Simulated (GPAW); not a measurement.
Crystal: Ni.

```
Ni
1.0
     0.00000    1.73757    1.73757
     1.73757    0.00000    1.73757
     1.73757    1.73757    0.00000
Ni
1
Direct
  0.00000 0.00000 0.00000
```

```yaml
Program: GPAW 26.7.0
Task: relaxation of cell and atoms
Functional: PBEsol
Dispersion: D3(BJ)
Potentials_or_basis: PAW data sets generated in the run's folder for this functional
Cutoff: 600 eV
Basis: pw
k_mesh: 13 × 13 × 13
Occupations: fermi-dirac, width 0.05 eV
Spin: collinear spin, ferromagnetic start
Starting_moments: "[1.0] μB"
```

At the start: pressure -6.0 GPa; volume 10.49 Å³/atom.

Question: Where does the relaxation end?

Answer: Over 3 steps the energy falls by 5.1 meV/atom and the volume is 10.23 Å³/atom (-2.5 %); space group Fm-3m (No. 225, to 0.05 Å); moment 0.63 μB per cell.

The path:
| step | energy change (eV) | largest force (eV/Å) | pressure (GPa) | volume (Å³) |
| --- | --- | --- | --- | --- |
| 1 | 0.0000 | 0.0000 | -5.97 | 10.49 |
| 2 | -0.0045 | 0.0000 | -2.06 | 10.32 |
| 3 | -0.0051 | 0.0000 | 0.08 | 10.23 |

Final structure:
```
Ni
1.0
     0.00000    1.72294    1.72294
     1.72294    0.00000    1.72294
     1.72294    1.72294    0.00000
Ni
1
Direct
  0.00000 0.00000 0.00000
```

Caveat: each step starts from the last one's moments, so a moment once lost doesn't come back; the stock nickel data set gives pressures a few GPa off other programs; the real-space grid changes only in steps as the cell moves; pairwise dispersion overbinds metals, which lowers pressure and volume.

Time and hardware: the PBEsol+D3(BJ) cell relaxation behind this took 33 s (wall time) on one thread of AMD EPYC 9R45 (Zen 5). The host was shared, so the time is rough.
